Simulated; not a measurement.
Theory: DFT PBE, scalar-relativistic, plane waves, PAW.

Cutoff 420 eV; k points 16×16×6 on the computed 3-atom cell (Γ-centred); Gaussian smearing, width 0.10 eV; no spin polarisation.

Structure with the computed forces (eV/Å) in the last three columns:

```xyz
3
Lattice="2.7347 0.0000 0.0000 -1.3673 2.5814 0.0192 0.0000 0.0539 7.2884" Properties=species:S:1:pos:R:3:forces:R:3 pbc="T T T" pressure_GPa=-3.37
Al   -0.0031    1.7727    2.4481    0.0030    0.0230   -0.0820
Al    1.3642    0.8626    4.8594    0.0030   -0.0230    0.0820
Zn    0.0062    0.0000    0.0000   -0.0060    0.0000    0.0000
```

Stress tensor (GPa, compression positive):

```
-1.16  0.00  0.00
 0.00 -4.31 -0.09
 0.00 -0.09 -4.64
```

Timing: the PBE single point behind this (3 atoms in its input) took 29 s (wall time) on one thread (processor not recorded). The program was a development build.
